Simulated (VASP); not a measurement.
The system is IrRu.

```
Ir Ru
1.0
     1.34814    0.77835    4.42578
    -1.34814    0.77835    4.42578
     0.00000   -1.55670    4.42578
Ir Ru
1 1
Direct
  0.00000 0.00000 0.00000
  0.50000 0.50000 0.50000
```

The cell comes from a database or a generator and needn't be the stable form of this composition.

```yaml
Program: VASP 6.6.1
Task: relaxation of cell and atoms
Functional: PBEsol
Potentials_or_basis: VASP PAW PBE potentials, release 64 (Ir, Ru_pv)
Cutoff: 600 eV
k_mesh: 10 × 10 × 10
Occupations: fermi-dirac, width 0.05 eV
Spin: no spin polarisation
```

At the start: pressure -5.9 GPa; volume 13.93 Å³/atom.

**Question.** Where does the relaxation end?

**Answer.** Over 4 steps the energy falls by 4.3 meV/atom and the volume is 13.70 Å³/atom (-1.7 %); space group R-3m (No. 166, to 0.05 Å).

The path:
| step | energy change (eV) | largest force (eV/Å) | pressure (GPa) | volume (Å³) |
| --- | --- | --- | --- | --- |
| 1 | 0.0000 | 0.0000 | -5.90 | 27.86 |
| 2 | 0.1062 | 0.0000 | 25.00 | 25.85 |
| 3 | -0.0086 | 0.0000 | -0.18 | 27.42 |
| 4 | -0.0086 | 0.0000 | 0.04 | 27.40 |

Final structure:
```
Ir Ru
1.0
     1.34068    0.77404    4.40127
    -1.34068    0.77404    4.40127
     0.00000   -1.54809    4.40127
Ir Ru
1 1
Direct
  0.00000 0.00000 0.00000
  0.50000 0.50000 0.50000
```

Caveat: the PAW data sets were made with another functional, which shifts forces and pressure a little.

Timing: the PBEsol cell relaxation behind this (2 atoms in its input) took 9.3 min (wall time) on one MPI rank of Intel Xeon Platinum 8488C (Sapphire Rapids). Command: `mpirun -np 1 vasp_std > vasp.out`. The host was shared, so the time is rough.
